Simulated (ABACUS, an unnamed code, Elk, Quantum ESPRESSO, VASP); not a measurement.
## One calculation of RaF2, 5 ways

```
Ra F
1.0
     0.00000    3.18400    3.18400
     3.18400    0.00000    3.18400
     3.18400    3.18400    0.00000
Ra F
1 2
Direct
  0.00000 0.00000 0.00000
  0.75000 0.75000 0.75000
  0.25000 0.25000 0.25000
```

Alike in all runs: task equation of state; functional PBE; k mesh 7 × 7 × 7; occupations fermi-dirac, width 0.05 eV; no spin polarisation; no spin-orbit coupling.

| program and potentials | plane-wave cutoff (eV) | notes | equilibrium volume (Å³/atom) | bulk modulus (GPa) |
| --- | --- | --- | --- | --- |
| VASP, PBE PAW files F, Ra_sv, 520 eV | 520 | - | ? | ? |
| Quantum ESPRESSO, SSSP 1.3 efficiency PBE | 1075 | - | 22.46 | 48.6 |
| ABACUS, PseudoDojo NC SR 0.4.1 PBE standard, unnamed-code NC actinides, plane waves | 1143 | - | 22.23 | 49.3 |
| Elk, all-electron APW+lo, large basis | - | - | 22.27 | 48.3 |
| unnamed code, all-electron LAPW, scalar-relativistic | - | - | 22.27 | 49.1 |

Task: Estimate from the other rows what the run with VASP, PBE PAW files F, Ra_sv, 520 eV gave.

Result: Equilibrium volume 22.34 Å³/atom; bulk modulus 48.6 GPa. The other rows, which needn't bracket it: equilibrium volume 22.23 to 22.46; bulk modulus 48.3 to 49.3.

Cost of the runs:

- VASP: on 1 core of an Intel Xeon Platinum 8488C (Sapphire Rapids), started by `mpirun -np 1 vasp_std > vasp.out`.
- Quantum ESPRESSO: on 2 threads of an AMD EPYC 9R45 (Zen 5), started by `OMP_NUM_THREADS=2 pw.x -in pw.in > pw.out`.
- ABACUS: on 4 cores (one MPI rank each) of an Intel Xeon 6975P-C (Granite Rapids), started by `OMP_NUM_THREADS=1 mpirun -np 4 abacus > log`.
- unnamed code: 26 s of wall time on 2 threads of an Arm Neoverse V2.
- Elk: on 4 threads of an AMD EPYC 7R13 (Zen 3), started by `OMP_NUM_THREADS=4 elk`.

Each run was timed once on a host shared with other jobs, which can slow it. Each covers the whole scan over volumes. The unnamed code was a development build. The version of Quantum ESPRESSO was 7.5.
